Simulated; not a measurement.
## What strain does to CaC2 (Immm)

A 3-atom cell of CaC2 (Immm) from a materials database, relaxed with r2SCAN. It is orthorhombic, Immm (No. 71); conventional cell a = 3.779 Å, b = 4.871 Å, c = 5.330 Å, 16.35 Å³ an atom. Around Ca lie 8 C at 2.62–2.74 Å; around C lie 1 C at 1.25 Å and 4 Ca at 2.62–2.74 Å.

The axes x, y and z are those of this cell:
```
Ca C
1.0
    -1.88934    2.43537    2.66495
     1.88934   -2.43537    2.66495
     1.88934    2.43537   -2.66495
Ca C
1 2
Direct
  0.00000 0.00000 0.00000
  0.37182 0.50000 0.87182
  0.62818 0.50000 0.12818
```

Unstrained: The PBE gap is indirect, 2.376 eV (k = (0.266, -0.271, 0.271) to Γ), below the direct gap of 2.685 eV at Γ. With r2SCAN the valence top lies at k = (0.266, -0.271, 0.271) and the conduction bottom at Γ, 2.750 eV higher; the smallest vertical gap, at Γ, is 2.976 eV. HSE06 gives a direct gap of 3.783 eV at Γ. Meshes: PBE 8×8×8, r2SCAN 8×8×8, HSE06 6×6×6. Strains are changes of length per length, and xy shears are angles. After each strain the atoms were relaxed again with r2SCAN in this cell and within any symmetry left, so distortions that break it or need a larger cell weren't tested; points keep the names that they have in the unstrained zone. The values are computed, spin-unpolarised, and not measurements.

Changes of the least gap in eV (an overlap counts as a negative gap):
```json
{"strain": "xy shear, engineering strain (angle) +0.58 %", "volume change (%)": "0.0", "space group": "C2/m", "PBE": "+0.001", "r2SCAN": "+0.001", "HSE06": "0.000", "energy rise, r2SCAN (meV/atom)": "0.0"}
{"strain": "uniaxial +2.82 % along y", "volume change (%)": "+2.8", "space group": "Immm", "PBE": "+0.036", "r2SCAN": "+0.039", "HSE06": "-0.097", "energy rise, r2SCAN (meV/atom)": "5.7"}
{"strain": "isotropic -4.78 % on every length", "volume change (%)": "-13.7", "space group": "Immm", "PBE": "-0.468", "r2SCAN": "-0.484", "HSE06": "-0.457", "energy rise, r2SCAN (meV/atom)": "77.4"}
{"strain": "uniaxial -2.66 % along z", "volume change (%)": "-2.7", "space group": "Immm", "PBE": "-0.121", "r2SCAN": "-0.124", "HSE06": "-0.102", "energy rise, r2SCAN (meV/atom)": "5.0"}
```

Xy shear, engineering strain (angle) +0.58 %. HSE06: the gap goes from 3.783 to 3.783 eV (0.000 eV). Stress change with r2SCAN, compression positive: xx 0.00, yy -0.01, zz 0.00, xy -0.02 GPa.

Uniaxial +2.82 % along y, other directions held. HSE06: the gap goes from 3.783 to 3.686 eV (-0.097 eV). Stress change with r2SCAN, compression positive: xx -1.23, yy -3.89, zz -0.67 GPa.

Isotropic -4.78 % on every length. HSE06: the gap goes from 3.783 to 3.326 eV (-0.457 eV); it turns from direct (Γ) to indirect ((0.255, -0.260, 0.260) → Γ). Stress change with r2SCAN, compression positive: xx +12.16, yy +14.77, zz +10.84 GPa.

Uniaxial -2.66 % along z, other directions held. HSE06: the gap goes from 3.783 to 3.681 eV (-0.102 eV). Stress change with r2SCAN, compression positive: xx +0.46, yy +0.65, zz +3.92 GPa.

Where an edge lies off the special points, it is a point of the mesh or the k point where a search put PBE's edge or least direct gap, reused for the other functionals, whose own edges may lie a little apart.

Coordinates of k points refer to the reciprocal vectors of the primitive cell of the runs.

The meshes of the hybrids are coarse, so their gaps aren't converged to the digits shown.

Wall times with 3 atoms in the input: PBE single point (5 runs), 1.2 to 2.1 s each; r2SCAN single point (5 runs), 2.9 to 4.8 s each; HSE06 single point (5 runs), 39 to 53 s each. They ran on 4 threads of Arm Neoverse V1. Launch command: `dft run input.yaml --threads 4 --pin off --max-ram 4608MiB --backend cpu --events-out ev --progress --plain --runs-dir out`. This isn't a like-for-like benchmark. The hosts were shared, so the times are rough. The program was a development build.
